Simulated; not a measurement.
Computed with an electronic-structure code, DFT PBE, scalar-relativistic, plane waves, PAW. All cells share a 420 eV cutoff and Γ-centred k meshes spaced at most about 0.3 Å⁻¹ (about 0.25 or finer for metals, 2π included). No spin polarisation.

All energies are static (0 K, no zero-point motion).

Question: Order these relaxed structures of MgB2 by energy, lowest first, with the energy over the lowest of them.
1. Space group Fd-3m (No. 227), cubic, a = 5.987 Å. Around Mg lie 12 B at 2.48 Å and 4 Mg at 2.59 Å; B is surrounded by 6 B at 2.12 Å and 6 Mg at 2.48 Å.
2. Space group R-3m (No. 166), trigonal, a = 3.047 Å, c = 12.452 Å. Around Mg lie 2 B at 2.22 Å and 6 B at 2.61 Å; B has 3 B at 1.78 Å and 1 Mg at 2.22 Å.

Answer: 2 (0 meV/atom), 1 (463 meV/atom). Forms: cell 2 R-3m; cell 1 cubic Laves (C15) type, Fd-3m. Counting B atoms around Mg (those within 1.25 times the shortest such distance or 1.15 times the sum of covalent radii; a plus sign parts nearer from farther groups): cell 2 has Mg 2+6; cell 1 has Mg 12. Cell 2 holds B–B nets (shortest 1.78 Å); in cell 1 the shortest B–B distance is 2.12 Å, near bonding range too. Both come from invented guesses. The lowest form computed isn't among them: it has the AlB2 type, space group P6/mmm (No. 191), 9.6 Å³/atom, is reached from a cell as deposited in COD and lies 0.43 eV/atom below the best shown. Even the lowest of the cells shown lies +0.30 eV/atom against the elements.

Cells relaxed within their symmetry can be saddle points. Some types were kept out of the candidates beforehand, so the set may lack a known form.
